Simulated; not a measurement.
**ZrO2: the effect of Hubbard term**

The system is ZrO2.

```
CELL_PARAMETERS angstrom
5.42060 0.00000 0.00000
-1.93807 5.06841 0.00000
-1.70992 -2.48582 4.88659
ATOMIC_POSITIONS crystal
Zr 0.50000 0.00000 0.00000
Zr 0.68254 0.81711 0.49966
Zr 0.31746 0.18289 0.50034
O 0.32644 0.82661 0.23045
O 0.87397 0.03165 0.28554
O 0.46460 0.62533 0.71211
O 0.12603 0.96835 0.71446
O 0.53540 0.37467 0.28789
O 0.67356 0.17339 0.76955
```

The cell comes from a database or a generator and needn't be the stable form of this composition.

Alike in all runs:

```yaml
Program: an electronic-structure code
Task: density of states
Functional: r2SCAN
Potentials_or_basis: built-in PAW
Cutoff: "500 eV (not typed: the program's choice for these potentials)"
k_mesh: 5 × 5 × 5
Occupations: fermi-dirac, width 0.05 eV
Spin: no spin polarisation
Hubbard_projectors: ortho-atomic (the default)
Double_counting: fll (the default)
```

```csv
Hubbard term,gap on the mesh (eV),pressure (GPa),largest force (eV/Å)
Zr d U = 5 eV,5.64,4.6,0.15
Zr d U = 6 eV,?,?,?
Zr d U = 8 eV,5.67,8.0,0.29
```

Problem. What does the run with Hubbard term Zr d U = 6 eV give?

Solution. gap on the mesh 5.68 eV; pressure 5.7 GPa; largest force 0.20 eV/Å.

Caveats: odd divisions of the mesh miss points on the zone boundary, where band edges often lie, so the gap on the mesh can be too wide; the PAW data sets come from PBE, with cores solved anew for the run's functional, which leaves a small shift of forces and pressure; the density of states is complete only up to the lowest level of the last band computed.

A k mesh can miss the band edges.

Run times: 3 timed runs behind this (inputs of 9 atoms) needed 64 to 65 s of wall time each, on 4 threads of Arm Neoverse N1. Launch command: `dft run input.yaml --threads 4 --pin off --max-ram 11264MiB --backend cpu --events-out ev --progress --plain --runs-dir out`. The hosts were shared, so the times are rough. The program was a development build.
